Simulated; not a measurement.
# Two states of GdCu₅

```xyz
6
Lattice="4.9650 0.0000 0.0000 -2.4825 4.2998 0.0000 0.0000 0.0000 4.0735" Properties=species:S:1:pos:R:3 pbc="T T T"
Cu   -0.0002    2.8667    0.0000
Cu    2.4822    1.4331    0.0000
Gd    0.0000    0.0000    0.0000
Cu    2.4825    0.0000    2.0368
Cu    1.2412    2.1499    2.0368
Cu   -1.2412    2.1499    2.0368
```

Single point with PBE. Cutoff 420 eV, PAW datasets, 6×6×6 Γ-centred k mesh, fermi-dirac filling (width 0.1 eV).

State A: Gd3 up (collinear spin). State B: no moments (no spin polarisation).

Task: Compare the two self-consistent states.

Result: State A is lower by 1255.8 meV an atom at zero smearing; in free energy at this smearing B lies +1188.3 meV an atom from A.

```csv
state,free energy (meV/atom),largest moment in a small sphere (μB),net moment (μB/cell),gap on mesh (eV),pressure (GPa),largest force (eV/Å)
A,0.0,6.96,7.27,metal,5.9,0.00
B,1188.3,0.00,0.00,metal,5.7,0.00
```

Origin: a database entry at a rescaled volume. Caveats: f shells without a U or exact exchange are poorly placed; open f shell without moments.

Run times: of two timed runs behind this (inputs of 6 atoms), the shorter took 2 min of wall time and the longer 3.4 min, on one thread (processor not recorded). The program was a development build.
